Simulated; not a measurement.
Which element took the place of Ga in ZrGaSe?

```yaml
crystal:
  lattice:
    - [3.71841, 0.00000, 0.00000]
    - [0.00000, 3.71841, 0.00000]
    - [0.00000, 0.00000, 8.30344]
  atoms:
    - { symbol: Ga, position: [0.00000, 0.00000, 0.00000] }
    - { symbol: Ga, position: [0.50000, 0.50000, 0.00000] }
    - { symbol: Zr, position: [0.00000, 0.50000, 0.26800] }
    - { symbol: Zr, position: [0.50000, 0.00000, 0.73200] }
    - { symbol: Se, position: [0.00000, 0.50000, 0.61800] }
    - { symbol: Se, position: [0.50000, 0.00000, 0.38200] }
```

Method: PBEsol, PAW datasets, plane waves to 420 eV, 7×7×3 Γ-centred mesh, gaussian occupations of width 0.023 eV. Spin: none. Single points at fixed atoms.

Every Ga was replaced by another element on the same fractional sites, and the cell was resized from 19.13 to 18.64 Å³ an atom (9×9×4 Γ-centred mesh, fermi-dirac occupations of width 0.100 eV).

The runs give:

```json
{"quantity": "pressure (GPa)", "ZrGaSe": "-2.5", "the new compound": "0.0"}
{"quantity": "formation energy (eV/atom)", "ZrGaSe": "-1.007", "the new compound": "-1.138"}
```

Mean Bader charges in e: the swapped site -0.47 → -0.54; Zr +1.49 → +1.56, Se -1.01 → -1.02.

Which of these is the best guess for the element put in?
A. Br
B. C
C. Ge

C. The compound is ZrGeSe. Its Ge site carries -0.54 e; Ge has 4 outer electrons, a Pauling electronegativity of 2.01 and a covalent radius of 1.20 Å, against 3, 1.81 and 1.22 Å for Ga. C has 4, 2.55 and 0.76 Å; Br has 7, 2.96 and 1.20 Å. Charge, size and the count of electrons narrow the choice, and this is the element that was used.

Origins: ZrGaSe, a known structure type with other elements put in, at an estimated volume; ZrGeSe, a database entry at a slightly scaled volume. An invented cell need not be a known compound.

Caveats: atoms and cells are not relaxed; pressure is positive in compression; a dash marks a value that doesn't apply or isn't given.

Cost: of two timed runs behind this (inputs of 6 atoms), the shorter took 48 s of wall time and the longer 70 s, on one thread (processor not recorded). The program was a development build.
